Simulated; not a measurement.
Crystal: YSb.

```
CELL_PARAMETERS angstrom
0.00000 3.09500 3.09500
3.09500 0.00000 3.09500
3.09500 3.09500 0.00000
ATOMIC_POSITIONS crystal
Sb 0.00000 0.00000 0.00000
Y 0.50000 0.50000 0.50000
```

Base run:

| Property | Result |
| --- | --- |
| Program | unnamed code |
| Functional | LDA |
| Potentials or basis | built-in PAW |
| Cutoff | 420 eV (not typed: the program's choice for these potentials) |
| k mesh | 8 × 8 × 8 |
| Occupations | fermi-dirac, width 0.05 eV |
| Spin | no spin polarisation |

Its results: band gap on the k mesh none (metal or under the smearing width); pressure -3.9 GPa.

Question: The run is repeated on the same cell with these changes: functional from LDA to r2SCAN; cutoff from 420 eV (not typed: the program's choice for these potentials) to 500 eV (not typed: the program's choice for these potentials). What comes out?

Answer: Band gap on the k mesh none (metal or under the smearing width); pressure 0.6 GPa.

Caveats: spin-orbit coupling is left out, which moves the levels of the heavy elements; the PAW data sets come from PBE, with cores solved anew for the run's functional, which leaves a small shift of forces and pressure.

Wall time of the runs with 2 atoms in the input: LDA band structure, 4 s; r2SCAN band structure, 6.7 s. They ran on 2 threads of Arm Neoverse V1. This isn't a like-for-like benchmark. The hosts were shared, so the times are rough. The program was a development build.
